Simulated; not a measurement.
# BaHg (Pm-3m): convergence with k mesh

Aim: find how far k mesh must go before the results for BaHg settle, at r2SCAN. This setting moves, with any that are tied to it; all else stays.

Everything below comes from runs of the program. Logs are shortened: lines on timing, memory, paths and dates and some standing lists are left out, and cuts for length are marked.

## (1) Starting point

The structure is cubic, space group Pm-3m (No. 221). The conventional cell has a = 4.179 Å, b = 4.179 Å, c = 4.179 Å, α = 90.00°, β = 90.00°, γ = 90.00°. Hg (site symmetry m-3m) is surrounded by 8 Ba at 3.62 Å. Around Ba (site symmetry m-3m) lie 8 Hg at 3.62 Å.

The cell comes from a database or a generator and needn't be the stable form of this composition.

## (2) With k mesh 2 × 2 × 2

The input, input.yaml:

```yaml
crystal:
  lattice:
    - [4.17876004, 0.0, 0.0]
    - [0.0, 4.17876004, 0.0]
    - [0.0, 0.0, 4.17876004]
  atoms:
    - { symbol: Hg, position: [0.5, 0.5, 0.5] }
    - { symbol: Ba, position: [0.0, 0.0, 0.0] }
hamiltonian:
  xc: r2scan
  pseudopotentials: { kind: paw }
kpoints:
  mp_grid: { grid: [2, 2, 2] }
scf:
  occupations: { method: fermi_dirac, width: 0.1 }
output:
  forces: true
  stress: true
  eigenvalues: true
```

Potentials or basis: built-in PAW.

Launch:

```sh
$ dft run input.yaml --threads 2 --pin off --max-ram 5632MiB --backend cpu --events-out ev --progress --plain --runs-dir out
```

Run time: 1.1 s. Hardware: 2 threads of Arm Neoverse V2, shared host; peak memory 0.43 GiB.

What came out:

```yaml
Free_energy: -19794.1558 eV
Pressure: -1.2 GPa
Band_gap_on_the_k_mesh: none (metal or under the smearing width)
```

## (3) With k mesh 3 × 3 × 3

Changes to input.yaml since step 2:

```diff
@@ -12,3 +12,3 @@
 kpoints:
-  mp_grid: { grid: [2, 2, 2] }
+  mp_grid: { grid: [3, 3, 3] }
 scf:
```

Potentials or basis: built-in PAW.

Launch:

```sh
$ dft run input.yaml --threads 2 --pin off --max-ram 5632MiB --backend cpu --events-out ev --progress --plain --runs-dir out
```

Wall time 1 s (2 threads of Arm Neoverse V2, shared host); peak memory 0.43 GiB.

What came out:

- Free energy: -19793.3856 eV
- Pressure: -0.7 GPa
- Band gap on the k mesh: none (metal or under the smearing width)

## (4) With k mesh 4 × 4 × 4

Changes to input.yaml since step 3:

```diff
@@ -12,3 +12,3 @@
 kpoints:
-  mp_grid: { grid: [3, 3, 3] }
+  mp_grid: { grid: [4, 4, 4] }
 scf:
```

Launch:

```sh
$ dft run input.yaml --threads 2 --pin off --max-ram 5632MiB --backend cpu --events-out ev --progress --plain --runs-dir out
```

It took 1.5 s on 2 threads of Arm Neoverse V2, shared host; peak memory 0.45 GiB.

What came out:

```
Free energy            : -19793.4697 eV
Pressure               : -0.6 GPa
Band gap on the k mesh : none (metal or under the smearing width)
```

## (5) With k mesh 5 × 5 × 5

Changes to input.yaml since step 4:

```diff
@@ -12,3 +12,3 @@
 kpoints:
-  mp_grid: { grid: [4, 4, 4] }
+  mp_grid: { grid: [5, 5, 5] }
 scf:
```

Launch:

```sh
$ dft run input.yaml --threads 2 --pin off --max-ram 5632MiB --backend cpu --events-out ev --progress --plain --runs-dir out
```

Run time: 1.6 s. Hardware: 2 threads of Arm Neoverse V2, shared host; peak memory 0.45 GiB.

Results:

```
Free energy            : -19793.4946 eV
Pressure               : -0.2 GPa
Band gap on the k mesh : none (metal or under the smearing width)
```

## (6) With k mesh 6 × 6 × 6

Changes to input.yaml since step 5:

```diff
@@ -12,3 +12,3 @@
 kpoints:
-  mp_grid: { grid: [5, 5, 5] }
+  mp_grid: { grid: [6, 6, 6] }
 scf:
```

Potentials or basis: built-in PAW.

Launch:

```sh
$ dft run input.yaml --threads 2 --pin off --max-ram 5632MiB --backend cpu --events-out ev --progress --plain --runs-dir out
```

Wall time 2.3 s (2 threads of Arm Neoverse V2, shared host); peak memory 0.47 GiB.

Results (log left out):

| Property | Result |
| --- | --- |
| Free energy | -19793.5011 eV |
| Pressure | -0.1 GPa |
| Band gap on the k mesh | none (metal or under the smearing width) |

## (7) With k mesh 7 × 7 × 7

Changes to input.yaml since step 6:

```diff
@@ -12,3 +12,3 @@
 kpoints:
-  mp_grid: { grid: [6, 6, 6] }
+  mp_grid: { grid: [7, 7, 7] }
 scf:
```

Launch:

```sh
$ dft run input.yaml --threads 2 --pin off --max-ram 5632MiB --backend cpu --events-out ev --progress --plain --runs-dir out
```

It took 2.3 s on 2 threads of Arm Neoverse V2, shared host; peak memory 0.47 GiB.

Results (log left out):

* Free energy: -19793.4856 eV
* Pressure: -0.2 GPa
* Band gap on the k mesh: none (metal or under the smearing width)

## (8) With k mesh 9 × 9 × 9

Changes to input.yaml since step 7:

```diff
@@ -12,3 +12,3 @@
 kpoints:
-  mp_grid: { grid: [7, 7, 7] }
+  mp_grid: { grid: [9, 9, 9] }
 scf:
```

Launch:

```sh
$ dft run input.yaml --threads 2 --pin off --max-ram 5632MiB --backend cpu --events-out ev --progress --plain --runs-dir out
```

It took 3.7 s on 2 threads of Arm Neoverse V2, shared host; peak memory 0.5 GiB.

The run converged. Its results:

* Free energy: -19793.4955 eV
* Pressure: -0.3 GPa
* Band gap on the k mesh: none (metal or under the smearing width)

## (9) With k mesh 11 × 11 × 11

Changes to input.yaml since step 8:

```diff
@@ -12,3 +12,3 @@
 kpoints:
-  mp_grid: { grid: [9, 9, 9] }
+  mp_grid: { grid: [11, 11, 11] }
 scf:
```

Potentials or basis: built-in PAW.

Launch:

```sh
$ dft run input.yaml --threads 2 --pin off --max-ram 5632MiB --backend cpu --events-out ev --progress --plain --runs-dir out
```

Output:

```text
Warning: RAYON_NUM_THREADS=2 ignored (pool sized by the plan → 2); use --threads N
Engine: dft, aarch64-unknown-linux-gnu
Pseudopotentials: kind: paw
Pseudopotential: Hg, paw, valence charge 20, recommended cutoff 500 eV (meta_gga), Hg.paw
Pseudopotential: Ba, paw, valence charge 10, recommended cutoff 500 eV (meta_gga), Ba.paw
Functional definition: r2SCAN
  parameter k0 = 0.174
  parameter k1 = 0.065
  parameter a1 = 4.9479
  exchange = r2scan_x(k0 = k0, k1 = k1, a1 = a1)
  correlation = r2scan_c
Crystal: 2 atoms, lattice volume = 72.970 Å³
Basis set: ecut = 500 eV, 1863 PW (Γ), exchange–correlation on 128×128×128 points (64 copies of the dense FFT grid, shifted against one another)
Bands: 19, of which v1, the nominal top of the filled ones, is band 15 counted from 1 (14 counted from 0)
Symmetry: 48 space group operations
Space group: Pm-3m (ITA 221), of the structure as read, at distance tolerance 4.2e-5 Å
k-points: 56 of 1331
Non-local potential: Hg, projectors of the file, l = 0: 3, l = 1: 2, l = 2: 2, l = 3: 1
Non-local potential: Ba, projectors of the file, l = 0: 3, l = 1: 2, l = 2: 2, l = 3: 2
PAW form: soft (Blöchl's): semilocal exchange-correlation on the pseudo side does not see the compensation charge
PAW frozen core: Hg, regenerated for the run's functional (the file was generated under x = pbe(κ = 0.804, μ = 0.2195149727645171), c = pbe(β = 0.06672455060314922))
PAW frozen core: Ba, regenerated for the run's functional (the file was generated under x = pbe(κ = 0.804, μ = 0.2195149727645171), c = pbe(β = 0.06672455060314922))
PAW one-centre angular grid: Hg, 590 points (default); XC on 160 Gauss nodes
PAW one-centre angular grid: Ba, 302 points (default); XC on 160 Gauss nodes
Initial density: superposition of atomic densities (neutral atoms: chi_scale 0, normalization atom), corrected by the library's trained network
Initial wavefunctions: pseudopotential atomic-orbital guess
Functional: x = r2scan, c = r2scan; τ floored in thin density (d = 2e-4 eV/Å³)
SCF iter   1: F=—  HF=-19793.443609 eV  |F-HF|=—  |Δ(HF+E_count)|=         —  Δρ=6.34e-3  dr2=6.26e-2  dr2_τ=3.53e-3  ethr=1.77e-3  ⟨swp⟩=7.3  Hψ=5988  notcnv=0
preconditioner: auto → Kerker (q_TF=auto, 2.353 Å⁻¹)  [metal: Δε(μ)=0.025 eV  Ē_g=10.990 eV  σ=0.100 eV  W_gap=0.06  n_scr=18 (ndim 8)  ℏωp=19.4 eV  f_vac=0.000  D(μ)=1.50/eV (n_scr^D=6)]
SCF iter   2: F=—  HF=-19793.494776 eV  |F-HF|=—  |Δ(HF+E_count)|=   5.12e-2  Δρ=3.41e-3  dr2=2.42e-2  dr2_τ=6.48e-4  ethr=2.09e-4  ⟨swp⟩=2.9  Hψ=2531  notcnv=0
SCF iter   3: F=—  HF=-19793.489146 eV  |F-HF|=—  |Δ(HF+E_count)|=   5.63e-3  Δρ=1.24e-3  dr2=3.52e-3  dr2_τ=8.21e-5  ethr=8.08e-5  ⟨swp⟩=2.3  Hψ=1721  notcnv=0
SCF iter   4: F=—  HF=-19793.488726 eV  |F-HF|=—  |Δ(HF+E_count)|=   4.20e-4  Δρ=4.15e-4  dr2=1.99e-4  dr2_τ=3.22e-6  ethr=1.17e-5  ⟨swp⟩=2.0  Hψ=1704  notcnv=0
SCF iter   5: F=—  HF=-19793.488795 eV  |F-HF|=—  |Δ(HF+E_count)|=   6.87e-5  Δρ=1.33e-4  dr2=1.17e-5  dr2_τ=1.08e-6  ethr=6.64e-7  ⟨swp⟩=2.0  Hψ=1629  notcnv=0
SCF iter   6: F=—  HF=-19793.488803 eV  |F-HF|=—  |Δ(HF+E_count)|=   8.69e-6  Δρ=3.07e-5  dr2=9.35e-7  dr2_τ=1.58e-7  ethr=3.90e-8  ⟨swp⟩=2.1  Hψ=1928  notcnv=0
SCF iter   7: F=—  HF=-19793.488804 eV  |F-HF|=—  |Δ(HF+E_count)|=   7.05e-7  Δρ=1.21e-5  dr2=1.46e-7  dr2_τ=5.55e-9  ethr=3.12e-9  ⟨swp⟩=2.0  Hψ=1527  notcnv=0
SCF iter   8: F=-19793.488804 eV  HF=-19793.488804 eV  |F-HF|=2.93e-9  |Δ(HF+E_count)|=   2.01e-7  Δρ=2.99e-6  dr2=7.30e-9  dr2_τ=8.50e-10  ethr=3.33e-10  ⟨swp⟩=6.7  Hψ=6144  notcnv=0
SCF 1 converged in 8 iterations: F = -19793.488804 eV  dr2 = 7.30e-9
SCF converged after 8 iterations
Free energy (F): -19793.488804 eV
Harris-Foulkes:  -19793.488804 eV  (|F-HF|=2.93e-9)
Internal energy: -19793.437215 eV  (E = F + TS)
E sigma→0 (E₀):  -19793.463010 eV
Entropy (-TS):   -0.051589 eV (-25.795 meV/atom)
Fermi energy:    10.187309 eV
--- Per-component energies (eV) ---
  E_band       = -553.027331
  E_kinetic    = 772.550717
  E_local      = -3670.578120  (includes V_loc(G=0)·N_el)
  E_nonlocal   = 127.938560
  E_hartree    = 1561.616274
  E_xc         = -365.437737
  E_vxc        = -438.367159  (∫ρ·V_xc dr)
  E_paw        = -15222.497997  (= ΣΔE_a)
  E_vpaw       = -495.732040  (= ΣTr[D̂ρ^β])
  E_aug_tail   = 0.000385  (compensation charges beyond the density's cutoff)
  E_vtau       = 27.932204  (kinetic-family band-sum trace: ∫τ·v_τ [+ j·A + Jᵃ·Aᵃ] dr)
  E_ewald      = -2996.950786
  E_core_change = -0.078512  (= ΣΔE_core)
  E_smearing   = -0.051589  (= −TS)
  E_closure    = 0.000000  (closes the sum)
  Σ components = -19793.488804   (vs F -19793.488804, Δ=0.00e0)
--- Forces (eV/Å), atoms counted from 1 ---
  atom   1  Hg     0.00000000    -0.00000000    -0.00000000
  atom   2  Ba    -0.00000000     0.00000000    -0.00000000
  max |Σ_I F_I| component: 3.66e-29 eV/Å
--- Stress (GPa, compression-positive) ---
       -0.231658       0.000000       0.000000
        0.000000      -0.231658       0.000000
        0.000000       0.000000      -0.231658
  P = ⅓ Tr σ = -0.2317 GPa (-2.317 kbar)
--- Band table (eV; the first three rows and the last of 56) ---
  k-point 0: bands = ["-107.5111", "-55.3079", "-55.3079", "-55.3079", "-19.3146", "-3.9416", "-3.9416", "-3.9416", "2.5376", "2.5376", "2.7694", "2.7694", "2.7694", "3.7533", "11.2158", "11.2158", "13.9670", "13.9670", "13.9670"]
  k-point 1: bands = ["-107.5111", "-55.3079", "-55.3079", "-55.3079", "-19.3118", "-3.9882", "-3.9390", "-3.9390", "2.5412", "2.5601", "2.7689", "2.7689", "2.7708", "3.8554", "11.1783", "11.2284", "13.5961", "13.6158", "13.6158"]
  k-point 2: bands = ["-107.5111", "-55.3080", "-55.3079", "-55.3079", "-19.3045", "-4.1094", "-3.9320", "-3.9320", "2.5510", "2.6201", "2.7677", "2.7677", "2.7746", "4.1465", "10.8069", "11.2633", "13.0274", "13.0274", "13.3306"]
  k-point 55: bands = ["-107.5111", "-55.3082", "-55.3082", "-55.3082", "-19.2179", "-4.2986", "-4.2986", "-4.2983", "2.7321", "2.7453", "2.7453", "2.9604", "2.9604", "6.7338", "9.0082", "9.0082", "9.2935", "15.6191", "15.6191"]
```

It took 5 s on 2 threads of Arm Neoverse V2, shared host; peak memory 0.53 GiB.

Results:

* Free energy: -19793.4888 eV
* Pressure: -0.2 GPa
* Band gap on the k mesh: none (metal or under the smearing width)

## (10) Summary

| k mesh | energy less the tightest run, at zero smearing (meV/atom) | pressure (GPa) | SCF cycles | CPU time (s) | peak memory (GiB) |
| --- | --- | --- | --- | --- | --- |
| 2 × 2 × 2 | -321.92 | -1.20 | 7 | 2 | 0.43 |
| 3 × 3 × 3 | 67.77 | -0.73 | 6 | 1.9 | 0.43 |
| 4 × 4 × 4 | 12.03 | -0.55 | 7 | 2.8 | 0.45 |
| 5 × 5 × 5 | -3.26 | -0.21 | 8 | 3.1 | 0.45 |
| 6 × 6 × 6 | -7.53 | -0.13 | 8 | 4.4 | 0.47 |
| 7 × 7 × 7 | 2.64 | -0.22 | 8 | 4.4 | 0.47 |
| 9 × 9 × 9 | -5.74 | -0.32 | 8 | 7.2 | 0.5 |
| 11 × 11 × 11 | 0.00 | -0.23 | 8 | 9.8 | 0.53 |

Against the tightest run, the pressure stays within 0.1 GPa from 5 × 5 × 5 on. Not settled before the last step: the energy (to 1 meV/atom). Meshes of other sizes hit other points, so gaps and Fermi surfaces needn't settle smoothly. The tightest run that finished is the yardstick and may itself not be fully converged.

Caveats: the PAW data sets come from PBE, with cores solved anew for the run's functional, which leaves a small shift of forces and pressure.
